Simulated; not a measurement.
# ZrRu: varying the input, part 2 of 2

The task: vary one input for ZrRu at random, run each variation, and where one fails, undo its changes one group at a time.

DFT PBE, scalar-relativistic, plane waves, PAW for the reference; the trials change it, as their inputs show.

These settings were drawn at random to show what each does; none of the numbers is a converged property of the crystal.

The input of step 2, to which the differences refer:

```yaml
crystal:
  lattice:
    - [3.25, 0.0, 0.0]
    - [0.0, 3.25, 0.0]
    - [0.0, 0.0, 3.25]
  atoms:
    - { symbol: Zr, position: [0.5, 0.5, 0.5] }
    - { symbol: Ru, position: [0.0, 0.0, 0.0] }
basis:
  ecutwfc: 420
kpoints:
  mp_grid: { grid: [4, 4, 4] }
hamiltonian:
  xc: pbe
scf:
  occupations: { method: gaussian, width: 0.1 }
output:
  forces: true
  stress: true
  eigenvalues: true
```

**7. Trial 4**

input.yaml: that of step 2 with these lines changed.

```diff
@@ -6,6 +6,6 @@
   atoms:
-    - { symbol: Zr, position: [0.5, 0.5, 0.5] }
-    - { symbol: Ru, position: [0.0, 0.0, 0.0] }
+    - { symbol: Zr, position: [0.565, 1.068, 1.016] }
+    - { symbol: Ru, position: [0.065, 0.568, 0.516] }
 basis:
-  ecutwfc: 420
+  ecutwfc: 240
 kpoints:
```

Started as:

```sh
dft run input.yaml --threads 1 --pin off --max-ram 1331MiB --backend cpu --events-out ev --progress --plain --runs-dir out
```

The log of the run, shortened:

```text
Warning: basis.ecutwfc = 240 eV is below the records' recommended 420 eV, and the density's cutoff is lower with it unless basis.ecutrho_ratio is high enough to keep the records' density cutoff: compare with a run at a higher cutoff
Warning: RAYON_NUM_THREADS=1 ignored (pool sized by the plan → 1); use --threads N
[...]
Pseudopotentials: kind: paw
Pseudopotential: Zr, paw, valence charge 12, recommended cutoff 420 eV (normal), Zr.paw
Pseudopotential: Ru, paw, valence charge 16, recommended cutoff 420 eV (normal), Ru.paw
Functional definition: PBE
[...]
Crystal: 2 atoms, lattice volume = 34.328 Å³
Basis set: ecut = 240 eV, 257 PW (Γ), exchange–correlation on 36×36×36 points (8 copies of the dense FFT grid, shifted against one another)
Bands: 18, of which v1, the nominal top of the filled ones, is band 14 counted from 1 (13 counted from 0)
Symmetry: 48 space group operations
Space group: Pm-3m (ITA 221), of the structure as read, at distance tolerance 3.3e-5 Å
k-points: 10 of 64
[...]
SCF iter   1: F=—  HF=-10061.481304 eV  |F-HF|=—  |Δ(HF+E_count)|=         —  Δρ=4.37e-2  dr2=5.34e-1  ethr=1.77e-3  ⟨swp⟩=4.3  Hψ=782  notcnv=0
[...]
SCF iter   6: F=-10061.388447 eV  HF=-10061.388447 eV  |F-HF|=4.57e-8  |Δ(HF+E_count)|=   2.67e-7  Δρ=1.76e-5  dr2=7.11e-8  ethr=3.57e-10  ⟨swp⟩=3.8  Hψ=573  notcnv=0
[...]
SCF converged after 6 iterations
Free energy (F): -10061.388447 eV
[...]
E sigma→0 (E₀):  -10061.383953 eV
Entropy (-TS):   -0.008988 eV (-4.494 meV/atom)
Fermi energy:    18.784163 eV
[...]
--- Forces (eV/Å), atoms counted from 1 ---
  atom   1  Zr     0.00000000    -0.00000000     0.00000000
  atom   2  Ru    -0.00000000    -0.00000000     0.00000000
[...]
--- Stress (GPa, compression-positive) ---
        6.098359       0.000000       0.000000
       -0.000000       6.098359      -0.000000
        0.000000      -0.000000       6.098359
  P = ⅓ Tr σ = 6.0984 GPa (60.984 kbar)
--- Band table (eV; the first three rows and the last of 10) ---
  k-point 0: bands = ["-54.2861", "-29.8911", "-23.9407", "-23.9407", "-23.9407", "-7.6886", "-7.6886", "-7.6886", "12.2391", "14.2344", "14.2344", "17.3365", "17.3365", "17.3365", "20.8142", "20.8142", "23.9880", "23.9880"]
[...]
```

Wall time 1.7 s (1 thread of an x86-64 CPU, shared host); peak memory 0.29 GiB.

The run converges in 6 SCF iterations on 10 irreducible k-points: energy 1.14 eV per atom above the reference, pressure 6.10 GPa, no gap on the mesh. It warns that the cutoff lies under the recommended one.

**8. Trial 5**

input.yaml: that of step 2 with these lines changed.

```diff
@@ -8,4 +8,5 @@
     - { symbol: Ru, position: [0.0, 0.0, 0.0] }
+  symmetry: { time_reversal: false }
 basis:
-  ecutwfc: 420
+  ecutwfc: "12 Ha"
 kpoints:
@@ -15,3 +16,3 @@
 scf:
-  occupations: { method: gaussian, width: 0.1 }
+  occupations: { method: fermi_dirac, width: "1000 K" }
 output:
```

Started as:

```sh
dft run input.yaml --threads 1 --pin off --max-ram 1331MiB --backend cpu --events-out ev --progress --plain --runs-dir out
```

The log of the run:

```text
Error: inconsistent input (crystal.symmetry.time_reversal, crystal.symmetry.detect): time_reversal: false is refused where crystal.symmetry.detect is not typed false — with detection left on, false cannot take time reversal from the run: detection, or the section that takes its place, decides whether it is kept; type detect: false (a key that needs symmetry detection or time reversal refuses this as the deck is read) to solve every point of the mesh, or of kpoints.list, by itself, or drop time_reversal
```

Wall time 0.03 s (1 thread, shared host); peak memory 0.05 GiB.

The program refuses the input.

**9. Trial 5, with the symmetry keys set back**

input.yaml: that of step 8 with these lines changed.

```diff
@@ -8,3 +8,2 @@
     - { symbol: Ru, position: [0.0, 0.0, 0.0] }
-  symmetry: { time_reversal: false }
 basis:
```

Started as:

```sh
dft run input.yaml --threads 1 --pin off --max-ram 1331MiB --backend cpu --events-out ev --progress --plain --runs-dir out
```

The log of the run, shortened:

```text
Warning: basis.ecutwfc = 326.536634951856 eV is below the records' recommended 420 eV, and the density's cutoff is lower with it unless basis.ecutrho_ratio is high enough to keep the records' density cutoff: compare with a run at a higher cutoff
Warning: RAYON_NUM_THREADS=1 ignored (pool sized by the plan → 1); use --threads N
[...]
Pseudopotentials: kind: paw
Pseudopotential: Zr, paw, valence charge 12, recommended cutoff 420 eV (normal), Zr.paw
Pseudopotential: Ru, paw, valence charge 16, recommended cutoff 420 eV (normal), Ru.paw
Functional definition: PBE
[...]
Crystal: 2 atoms, lattice volume = 34.328 Å³
Basis set: ecut = 326.536634951856 eV, 461 PW (Γ), exchange–correlation on 40×40×40 points (8 copies of the dense FFT grid, shifted against one another)
Bands: 18, of which v1, the nominal top of the filled ones, is band 14 counted from 1 (13 counted from 0)
Symmetry: 48 space group operations
Space group: Pm-3m (ITA 221), of the structure as read, at distance tolerance 3.3e-5 Å
k-points: 10 of 64
[...]
SCF iter   1: F=—  HF=-10063.644189 eV  |F-HF|=—  |Δ(HF+E_count)|=         —  Δρ=1.17e-2  dr2=5.66e-2  ethr=1.77e-3  ⟨swp⟩=4.7  Hψ=746  notcnv=0
[...]
SCF iter   6: F=-10063.637344 eV  HF=-10063.637344 eV  |F-HF|=2.13e-10  |Δ(HF+E_count)|=   7.77e-9  Δρ=1.60e-6  dr2=4.02e-10  ethr=1.32e-10  ⟨swp⟩=2.0  Hψ=559  notcnv=0
[...]
SCF converged after 6 iterations
Free energy (F): -10063.637344 eV
[...]
E sigma→0 (E₀):  -10063.623851 eV
Entropy (-TS):   -0.026986 eV (-13.493 meV/atom)
Fermi energy:    18.862205 eV
[...]
--- Forces (eV/Å), atoms counted from 1 ---
  atom   1  Zr     0.00000000    -0.00000000    -0.00000000
  atom   2  Ru     0.00000000     0.00000000     0.00000000
[...]
--- Stress (GPa, compression-positive) ---
        4.946999       0.000000       0.000000
        0.000000       4.946999      -0.000000
        0.000000      -0.000000       4.946999
  P = ⅓ Tr σ = 4.9470 GPa (49.470 kbar)
--- Band table (eV; the first three rows and the last of 10) ---
  k-point 0: bands = ["-53.7536", "-29.8227", "-23.7297", "-23.7297", "-23.7297", "-7.6621", "-7.6621", "-7.6621", "12.2264", "14.1006", "14.1006", "17.2643", "17.2643", "17.2643", "20.7443", "20.7443", "23.8465", "23.8465"]
[...]
```

It took 1.5 s on 1 thread of an x86-64 CPU, shared host; peak memory 0.29 GiB.

The run converges in 6 SCF iterations on 10 irreducible k-points: energy 24.2 meV per atom above the reference, pressure 4.95 GPa, no gap on the mesh. It warns that the cutoff lies under the recommended one.

**10. Trial 6**

input.yaml: that of step 2 with these lines changed.

```diff
@@ -9,3 +9,3 @@
 basis:
-  ecutwfc: 420
+  ecutwfc: 210
 kpoints:
@@ -20 +20,3 @@
   eigenvalues: true
+magnetization:
+  spin_polarized: true
```

Started as:

```sh
dft run input.yaml --threads 1 --pin off --max-ram 1331MiB --backend cpu --events-out ev --progress --plain --runs-dir out
```

The log of the run, shortened:

```text
Warning: basis.ecutwfc = 210 eV is below the records' recommended 420 eV, and the density's cutoff is lower with it unless basis.ecutrho_ratio is high enough to keep the records' density cutoff: compare with a run at a higher cutoff
Warning: RAYON_NUM_THREADS=1 ignored (pool sized by the plan → 1); use --threads N
band count auto-derived: 21 (N_el = 28.0; filled up to band 14; 18 by the electrons, moments and atoms)
[...]
Pseudopotentials: kind: paw
Pseudopotential: Zr, paw, valence charge 12, recommended cutoff 420 eV (normal), Zr.paw
Pseudopotential: Ru, paw, valence charge 16, recommended cutoff 420 eV (normal), Ru.paw
Functional definition: PBE
[...]
Crystal: 2 atoms, lattice volume = 34.328 Å³
Basis set: ecut = 210 eV, 251 PW (Γ), exchange–correlation on 32×32×32 points (8 copies of the dense FFT grid, shifted against one another)
Bands: 21, of which v1, the nominal top of the filled ones, is band 14 counted from 1 (13 counted from 0)
Symmetry: 48 space group operations
[...]
SCF iter  17: F=-10056.392436 eV  HF=-10056.392436 eV  |F-HF|=1.82e-12  |Δ(HF+E_count)|=  1.00e-10  Δρ=8.71e-8 (↑7.63e-8 ↓8.71e-8)  dr2=7.90e-13  dr2_m=1.86e-12  M=0.118 μB ∫|m|=0.195 μB  ethr=2.54e-12  ⟨swp⟩=2.0  Hψ=705  notcnv=0
[...]
SCF converged after 17 iterations
Magnetization: 0.1177 μB (14.0589 up, 13.9411 down)
Absolute magnetization: 0.1949 μB (∫|ρ↑−ρ↓|, with the PAW one-centre terms)
Spin contamination: 0.0108 ħ² per cell (⟨S²⟩ above its minimum at these occupations)
Per-site moments (μB) at R_I (Å): [(-0.022012239919947003, 1.161015306948513), (0.1532175909346413, 1.161015306948513)]
Free energy (F): -10056.392436 eV
[...]
E sigma→0 (E₀):  -10056.387881 eV
Entropy (-TS):   -0.009109 eV (-4.555 meV/atom)
Fermi energy:    18.876441 eV
[...]
--- Forces (eV/Å), atoms counted from 1 ---
  atom   1  Zr    -0.00000000     0.00000000     0.00000000
  atom   2  Ru     0.00000000     0.00000000    -0.00000000
[...]
--- Stress (GPa, compression-positive) ---
        9.329221       0.000000       0.000000
       -0.000000       9.329221       0.000000
        0.000000       0.000000       9.329221
  P = ⅓ Tr σ = 9.3292 GPa (93.292 kbar)
--- Band table (eV; the first three rows and the last of 20) ---
[... band rows left out ...]
[...]
```

Wall time 3.5 s (1 thread of an x86-64 CPU, shared host); peak memory 0.29 GiB.

The run converges in 17 SCF iterations on 10 irreducible k-points: energy 3.64 eV per atom above the reference, pressure 9.33 GPa, no gap on the mesh, cell moment 0.12 μB. It warns that the cutoff lies under the recommended one; that no starting moments were given.

**11. Trial 7**

input.yaml: that of step 2 with these lines changed.

```diff
@@ -15,3 +15,3 @@
 scf:
-  occupations: { method: gaussian, width: 0.1 }
+  occupations: { method: gaussian, width: 0.034 }
 output:
```

Started as:

```sh
dft run input.yaml --threads 1 --pin off --max-ram 1331MiB --backend cpu --events-out ev --progress --plain --runs-dir out
```

The log of the run, shortened:

```text
[...]
SCF converged after 6 iterations
Free energy (F): -10063.671361 eV
[...]
E sigma→0 (E₀):  -10063.670392 eV
Entropy (-TS):   -0.001940 eV (-0.970 meV/atom)
Fermi energy:    18.885477 eV
[...]
--- Forces (eV/Å), atoms counted from 1 ---
  atom   1  Zr     0.00000000    -0.00000000     0.00000000
  atom   2  Ru    -0.00000000    -0.00000000    -0.00000000
[...]
--- Stress (GPa, compression-positive) ---
        5.014193      -0.000000       0.000000
        0.000000       5.014193       0.000000
        0.000000       0.000000       5.014193
  P = ⅓ Tr σ = 5.0142 GPa (50.142 kbar)
--- Band table (eV; the first three rows and the last of 10) ---
  k-point 0: bands = ["-53.7576", "-29.8135", "-23.7383", "-23.7383", "-23.7383", "-7.6539", "-7.6539", "-7.6539", "12.2247", "14.0951", "14.0951", "17.2534", "17.2534", "17.2534", "20.7434", "20.7434", "23.8502", "23.8502"]
[...]
```

Run time: 1.6 s. Hardware: 1 thread of an x86-64 CPU, shared host; peak memory 0.3 GiB.

The run converges in 6 SCF iterations on 10 irreducible k-points: energy 0.90 meV per atom above the reference, pressure 5.01 GPa, no gap on the mesh.

**12. Summary of the trials**

The summary covers parts 1 to 2.

| trial | keys drawn | first outcome | set back | last run, energy against the reference (per atom) | its CPU time |
| --- | --- | --- | --- | --- | --- |
| 1 | the charge, the wavefunction cutoff, the k-points | converged | none | n/a | 1.8 s |
| 2 | the wavefunction cutoff, the occupations, the task | converged | none | 96.0 meV | 5.3 s |
| 3 | the spin settings, an unknown key | refused | an unknown key | -0.79 meV | 4.3 s |
| 4 | the structure, the wavefunction cutoff | converged | none | 1.14 eV | 1.4 s |
| 5 | the wavefunction cutoff, the occupations, the symmetry keys | refused | the symmetry keys | 24.2 meV | 1.4 s |
| 6 | the wavefunction cutoff, the spin settings | converged | none | 3.64 eV | 3.1 s |
| 7 | the occupations | converged | none | 0.90 meV | 1.5 s |

Of the 7 drawn inputs in this table 5 converged at once. Energies (at zero smearing) are compared only where functional, U, dispersion, potentials, charge, fields and number of atoms are the reference's. Settings here are deliberately varied, not converged.
